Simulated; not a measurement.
# ReSe₂: reading a single point

```
CELL_PARAMETERS angstrom
6.81711 0.00000 0.00000
-3.24276 5.86457 0.00000
-0.21690 -2.12654 6.48614
ATOMIC_POSITIONS crystal
Se 0.36000 0.48750 0.22280
Se 0.64000 0.51250 0.77720
Re 0.30200 0.30380 0.49370
Re 0.69800 0.69620 0.50630
Se 0.36200 0.98300 0.22200
Se 0.63800 0.01700 0.77800
Se 0.12210 0.98930 0.70890
Se 0.87790 0.01070 0.29110
Se 0.12210 0.48930 0.70890
Se 0.87790 0.51070 0.29110
Re 0.30270 0.74740 0.49430
Re 0.69730 0.25260 0.50570
```

Level: PBEsol, no spin polarisation; 420 eV; 3×3×3 (shifted by 0.5, 0, 0 steps) mesh; fermi-dirac occupations (width 0.1 eV); the program, fixed geometry.

Electronic structure: The gap on the k mesh is 0.85 eV; the mesh may miss the band edges, so the true gap of this level can be smaller.
Charges: Bader charges in e: Re +0.70, Se -0.43 to -0.29. In the mean Re gives up most and Se takes most.
Band edges: Within 0.7 eV of the edges, the states project mainly on Re d (54 %) and Se p (43 %) below the gap and on Re d (67 %) and Se p (27 %) above it.
Formation energy: -0.32 eV an atom against the elements' usual phases (free molecules for gases, crystals otherwise, with no correction for O₂ or N₂), so it is bound against them; other compounds may still compete. Relaxing would lower it.

Origin: a database entry at a rescaled volume. Caveats: an odd or shifted mesh can miss the band edges, so this level's true gap may be smaller; no spin-orbit coupling, which can shift this gap by tenths of an eV; atoms or cell far from equilibrium.

Time and hardware: the run behind this (12 atoms in its input) needed 2 min of wall time on one thread (processor not recorded). The program was a development build.
